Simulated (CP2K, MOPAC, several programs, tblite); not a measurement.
Energy against volume for a 4-atom cell of BiF3 from a published structure, at fixed shape and fractional coordinates, computed by several methods (PBE and r2SCAN, where shown, with plane waves in the unnamed code); the cell shown is that of r2SCAN+rVV10. The symmetry is Fm-3m (No. 225, cubic); conventional cell a = 5.686 Å, 11.49 Å³ an atom. Bi is surrounded by 14 F at 2.46–2.84 Å; F is surrounded by 8 F at 2.46 Å and 6 Bi at 2.84 Å; F is surrounded by 4 Bi at 2.46 Å and 4 F at 2.46 Å. Computed at 0 K without zero-point motion; spin polarisation is off. Energies count from each curve's lowest point; fits are third-order Birch-Murnaghan.

```cif
data_structure
_symmetry_space_group_name_H-M 'P 1'
_symmetry_Int_Tables_number 1
_cell_length_a 4.0206
_cell_length_b 4.0206
_cell_length_c 4.0206
_cell_angle_alpha 60.000
_cell_angle_beta 60.000
_cell_angle_gamma 60.000
_cell_volume 45.96
loop_
_atom_site_label
_atom_site_type_symbol
_atom_site_fract_x
_atom_site_fract_y
_atom_site_fract_z
_atom_site_occupancy
Bi1 Bi 0.00000 0.00000 0.00000 1
F1 F 0.50000 0.50000 0.50000 1
F2 F 0.25000 0.25000 0.25000 1
F3 F 0.75000 0.75000 0.75000 1
```

GFN2-xTB (tblite), on the shape of the cell shown, as a cluster of 128 atoms at the zone centre:
```tsv
V (Å³/atom)	E (meV/atom)
10.110	210.07
10.800	85.67
11.489	21.44
12.178	0.00
12.868	9.20
```
V₀ = 12.28 Å³ an atom and B₀ = 120 GPa.

PBE/DZVP (CP2K), on the shape of the cell shown:
```
V (Å³/atom)  E (meV/atom)
     10.110        220.60
     10.800         90.69
     11.489         22.31
     12.178          0.00
     12.868          8.99
```
V₀ = 12.29 Å³ an atom and B₀ = 126 GPa.

Task: GFN1-xTB (tblite), on the shape of the cell shown, as a cluster of 128 atoms at the zone centre, gives
```csv
V (Å³/atom),E (meV/atom)
10.110,18.72
10.800,0.00
11.489,24.99
12.178,79.78
12.868,154.66
```
What equilibrium volume and bulk modulus follow?

Result: V₀ = 10.71 Å³ an atom and B₀ = 164 GPa.

PM7 (MOPAC), on the shape of the cell shown, as a cluster of 128 atoms at the zone centre:
```
V (Å³/atom)  E (meV/atom)
     10.110          0.00
     10.800        108.84
     11.489        244.74
     12.178        399.90
     12.868        565.68
```
The lowest point is an end point, so the minimum isn't bracketed.

PBE/SZV (CP2K), on the shape of the cell shown:
```csv
V (Å³/atom),E (meV/atom)
10.110,399.55
10.800,208.86
11.489,90.45
12.178,26.46
12.868,0.00
```
The lowest point is an end point, so the minimum isn't bracketed.

Wall times, where recorded: PBE single point in CP2K (10 runs, 4 atoms), 7.4 to 18 s each on 2 threads. They ran on Arm Neoverse V1. The times give a sense of scale. The hosts were shared with other jobs.
